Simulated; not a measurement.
**CeSi3Rh: projected density of states with LDA**

The system is CeSi3Rh.

```
Ce Rh Si
1.0
    -2.11067    2.11067    4.91406
     2.11067   -2.11067    4.91406
     2.11067    2.11067   -4.91406
Ce Rh Si
1 1 3
Direct
  0.00093 0.00093 0.00000
  0.65787 0.65787 0.00000
  0.76661 0.26661 0.50000
  0.26661 0.76661 0.50000
  0.41697 0.41697 0.00000
```

The cell is a database's computed one.

```yaml
Program: an electronic-structure code
Task: projected density of states
Functional: LDA
Potentials_or_basis: built-in PAW
Cutoff: "420 eV (not typed: the program's choice for these potentials)"
k_mesh: 9 × 9 × 9
Occupations: fermi-dirac, width 0.05 eV
Spin: collinear spin, ferromagnetic start
Starting_moments: "[1.0, 0.6, 0.0, 0.0, 0.0] μB"
```

The pressure is -6.8 GPa, the band gap on the k mesh is none (metal or under the smearing width) and the net moment is 0.19 μB per cell. The absolute moment is 0.21 μB per cell and the site moments are Ce +0.18; Rh -0.00; Si -0.00 μB. The density of states at the Fermi level is 4.32 states/eV per cell.

Stress tensor (GPa, compression positive):
```
-6.28  0.00  0.00
 0.00 -6.28  0.00
 0.00  0.00 -7.93
```

Levels at points of the mesh, in eV from the Fermi level:
Spin up:
```
           k point  band 19  band 20  band 21  band 22  band 23  band 24
(0.00, 0.00, 0.00)    -1.80    -0.33    -0.33     0.24     0.24     0.28
```
Spin down:
```csv
k point,band 18,band 19,band 20,band 21,band 22,band 23
"(0.00, 0.00, 0.00)",-1.80,-1.80,-0.27,-0.27,0.35,0.35
```

States per cell in windows of 1 eV (zero at the Fermi level; states under -8 eV left out):
```tsv
from (eV)	up	down	Ce 4f up	Ce 4f down	Si 3p down	Si 3p up	Rh 4d down	Rh 4d up
-8.0	0.69	0.69	0.00	0.00	0.15	0.15	0.08	0.08
-7.0	0.66	0.66	0.01	0.01	0.12	0.12	0.12	0.12
-6.0	0.59	0.59	0.00	0.00	0.32	0.32	0.17	0.17
-5.0	2.11	2.12	0.01	0.01	0.80	0.80	1.05	1.04
-4.0	2.00	2.00	0.02	0.01	0.51	0.51	1.21	1.21
-3.0	2.12	2.11	0.04	0.04	0.70	0.70	0.95	0.95
-2.0	1.50	1.49	0.10	0.09	0.58	0.57	0.38	0.38
-1.0	1.30	1.14	0.52	0.36	0.34	0.33	0.16	0.16
0.0	6.80	6.90	5.96	6.07	0.25	0.26	0.15	0.15
1.0	1.25	1.30	0.19	0.25	0.31	0.31	0.12	0.12
2.0	1.71	1.71	0.07	0.08	0.47	0.47	0.15	0.16
3.0	1.87	1.87	0.03	0.04	0.60	0.59	0.10	0.10
4.0	0.74	0.78	0.01	0.01	0.24	0.23	0.02	0.02
5.0	0.00	0.00	0.00	0.00	0.00	0.00	0.00	0.00
6.0	0.00	0.00	0.00	0.00	0.00	0.00	0.00	0.00
7.0	0.00	0.00	0.00	0.00	0.00	0.00	0.00	0.00
```

Wall time 2.3 min on 2 threads of AMD EPYC 7R43 64-Core Processor (Zen 3) (shared host), peak memory 0.88 GiB.

Caveat: the magnetic or orbital state may not be the lowest; spin-orbit coupling is left out, which moves the levels of the heavy elements; without U or exact exchange the f levels are misplaced, which can close gaps and shift moments and volumes; the PAW data sets come from PBE, with cores solved anew for the run's functional, which leaves a small shift of forces and pressure. The state reached can hang on the start; a lower one may exist.
